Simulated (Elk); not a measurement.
BeSe in Elk: tuning mixer

Input of the first run (mixer Broyden); the others differ in this setting and in those tied to it:

elk.in

```
tasks
  0

xctype
  20

rgkmax
  8.0

gmaxvr
  14.0

lmaxapw
  9

lmaxo
  8

nrmtscf
  1.5

nempty
  8

epspot
  1e-06

epsengy
  1e-05

maxscl
  80

stype
  3

swidth
  0.001837466

mixtype
  3

tforce
  .true.

sppath
  './'

avec
  0.00000000000 4.79045572593 4.79045572593
  4.79045572593 0.00000000000 4.79045572593
  4.79045572593 4.79045572593 0.00000000000

atoms
  2
  'Se.in'
  1
  0.7500000000 0.7500000000 0.7500000000   0.000 0.000 0.000
  'Be.in'
  1
  0.0000000000 0.0000000000 0.0000000000   0.000 0.000 0.000

ngridk
  9 9 9
```

Se.in

```
 'Se'                                       : spsymb
 'selenium'                                 : spname
  -34.0000                                  : spzn
   143935.2749                              : spmass
  0.342997E-06    2.2600    37.1314    500    : rminsp, rmt, rmaxsp, nrmt
  12                                        : nstsp
   1   0   1   2.00000  T                   : nsp, lsp, ksp, occsp, spcore
   2   0   1   2.00000  T
   2   1   1   2.00000  T
   2   1   2   4.00000  T
   3   0   1   2.00000  T
   3   1   1   2.00000  T
   3   1   2   4.00000  T
   3   2   2   4.00000  F
   3   2   3   6.00000  F
   4   0   1   2.00000  F
   4   1   1   2.00000  F
   4   1   2   2.00000  F
   1                                        : apword
    0.1500   0  F                           : apwe0, apwdm, apwve
   0                                        : nlx
   5                                        : nlorb
   0   2                                    : lorbl, lorbord
    0.1500   0  F                           : lorbe0, lorbdm, lorbve
    0.1500   1  F
   1   2                                    : lorbl, lorbord
    0.1500   0  F                           : lorbe0, lorbdm, lorbve
    0.1500   1  F
   2   2                                    : lorbl, lorbord
    0.1500   0  F                           : lorbe0, lorbdm, lorbve
    0.1500   1  F
   2   2                                    : lorbl, lorbord
    0.1500   0  F                           : lorbe0, lorbdm, lorbve
   -1.9444   0  T
   0   2                                    : lorbl, lorbord
    0.1500   0  F                           : lorbe0, lorbdm, lorbve
   -0.6402   0  T
```

The input Be.in:

```
 'Be'                                       : spsymb
 'beryllium'                                : spname
  -4.00000                                  : spzn
   16428.20280                              : spmass
  0.100000E-05    1.6900    40.4673    300    : rminsp, rmt, rmaxsp, nrmt
   2                                        : nstsp
   1   0   1   2.00000  T                   : nsp, lsp, ksp, occsp, spcore
   2   0   1   2.00000  F
   1                                        : apword
    0.1500   0  F                           : apwe0, apwdm, apwve
   0                                        : nlx
   2                                        : nlorb
   0   2                                    : lorbl, lorbord
    0.1500   0  F                           : lorbe0, lorbdm, lorbve
    0.1500   1  F
   1   2                                    : lorbl, lorbord
    0.1500   0  F                           : lorbe0, lorbdm, lorbve
    0.1500   1  F
```

Potentials or basis: APW+lo.

Command:

```console
$ OMP_NUM_THREADS=16 elk
```

Hardware: 16 threads of Arm Neoverse N1.

```csv
mixer,energy less the last converged row (meV/atom),SCF cycles,wall time (s),peak memory (GiB)
Broyden,0.00,17,8.3,0.21
"Broyden, history 3",0.01,15,7.4,0.2
"Broyden, history 10",-0.01,16,7.9,0.21
adaptive linear,0.04,23,11,0.2
"adaptive linear, beta0 0.2",0.00,16,7.8,0.2
linear 0.1,not converged,-,-,-
linear 0.3,-0.01,45,21,0.2
Broyden on the density,0.00,17,8.3,0.21
```

Fastest here: Broyden, history 3 (7.4 s), level within noise with Broyden, Broyden, history 10, adaptive linear, beta0 0.2, Broyden on the density; slowest of those that converged: linear 0.3 (21 s). These are single runs, one after another on one machine, so differences under about a fifth mean little.

Caveat: some core charge leaks from the spheres.
